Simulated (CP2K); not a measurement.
Runs of CP2K 2026.2 on CaF2 (Fluorite). The structure is cubic, space group Fm-3m (No. 225). The conventional cell has a = 5.462 Å, b = 5.462 Å, c = 5.462 Å, α = 90.00°, β = 90.00°, γ = 90.00°. Around Ca (site symmetry m-3m) lie 8 F at 2.37 Å. F (site symmetry -43m) has 4 Ca at 2.37 Å as nearest neighbours. 

```tsv
task	level	potentials or basis	cell	k mesh	EXTRAPOLATION	optimiser	most steps	KEEP_SPACE_GROUP	force threshold (eV/A)	gap on the mesh (eV)	pressure (GPa)	relaxed volume (Å³/atom)	largest force (eV/Å)
relaxation of cell and atoms	PBE	POTENTIAL_UZH Ca GTH-PBE-q10, F GTH-PBE-q7; DZVP-MOLOPT-PBE-GTH basis	relaxed	7 × 7 × 7	USE_PREV_P	BFGS	40	yes	0.02 eV/Å	7.09	0.0	14.14	-
relaxation of cell and atoms	PBE+D3(BJ)	POTENTIAL_UZH Ca GTH-PBE-q10, F GTH-PBE-q7; DZVP-MOLOPT-PBE-GTH basis	relaxed	7 × 7 × 7	USE_PREV_P	BFGS	40	yes	0.02 eV/Å	7.23	0.0	13.83	-
atomic charges	PBE	POTENTIAL_UZH Ca GTH-PBE-q10, F GTH-PBE-q7; TZVP-MOLOPT-PBE-GTH basis	strain_c = 0.02	8 × 8 × 8	-	-	-	-	-	7.14	1.5	-	0.06
atomic charges	PBE	POTENTIAL_UZH Ca GTH-PBE-q10, F GTH-PBE-q7; TZVP-MOLOPT-PBE-GTH basis	strain_c = 0.04	8 × 8 × 8	-	-	-	-	-	(b)	0.1	-	(a)
atomic charges	PBE	POTENTIAL_UZH Ca GTH-PBE-q10, F GTH-PBE-q7; TZVP-MOLOPT-PBE-GTH basis	strain_c = -0.04	8 × 8 × 8	-	-	-	-	-	7.50	7.3	-	0.20
```

Alike in all rows: no spin polarisation; smearing fermi-dirac 0.05 eV.

Estimate the missing entries.

(a) 0.08; (b) 7.03.

Caveats: the basis of atomic orbitals isn't converged, which shifts pressures, moduli and gaps; an odd mesh through Γ misses points on the zone boundary, where band edges often lie (some runs); the run breaks the cell's symmetry a little (some runs).

Time and hardware: 5 timed runs behind this (inputs of 3 atoms) took 42 to 97 s of wall time each (median 45 s), on one thread of Arm Neoverse V1 or Arm Neoverse V2. Among them: PBE+D3(BJ) cell relaxation, 92 s; PBE cell relaxation, 97 s. Launch command of the longest: `OMP_NUM_THREADS=1 cp2k.psmp -i caf2_vcrelax.inp -o caf2_vcrelax.out`. This isn't a like-for-like benchmark. The hosts were shared with other jobs, which can slow a run.
